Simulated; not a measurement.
## Ga$_{2}$AsP: zone-centre modes

Method: DFT PBEsol, scalar-relativistic, plane waves, PAW. The runs took a 420 eV cutoff, a Γ-centred 8×4×4 mesh and Gaussian smearing (0.05 eV). No spin polarisation.

Zero of the scan (relaxed at this level; it needn't be the usual structure):

```
Ga P As
1.0
    -1.96108    3.39669    0.00000
    -5.88324   -3.39669    0.00000
     1.96108    1.13223    6.40863
Ga P As
4 2 2
Direct
  0.50000 0.49750 0.99251
  0.00000 0.99750 0.99251
  0.50000 0.00258 0.50774
  0.00000 0.50258 0.50774
  0.50000 0.12511 0.87533
  0.00000 0.62511 0.87533
  0.50000 0.62481 0.37442
  0.00000 0.12481 0.37442
```

Harmonic modes by finite displacements of 0.02 Å, without the LO–TO term. The cell doubles the primitive one, so its zone centre also holds the primitive cell's point q = (0, 1/2, 1/2).

(1) At this geometry, is the structure stable against these modes?

(2) List the wavenumbers in cm⁻¹.

Results:

(1) Yes: no mode is imaginary beyond 10 cm⁻¹, and only the three translations lie near zero.

(2) 0, 0, 0, 61, 66, 67, 68, 85, 92, 215, 220, 238, 243, 250, 255, 266, 270, 271, 335, 339, 340, 340, 348, 351.

Cost: 1 run of about 8.8 core-minutes, on Intel Xeon Platinum 8488C (Sapphire Rapids) (shared hosts).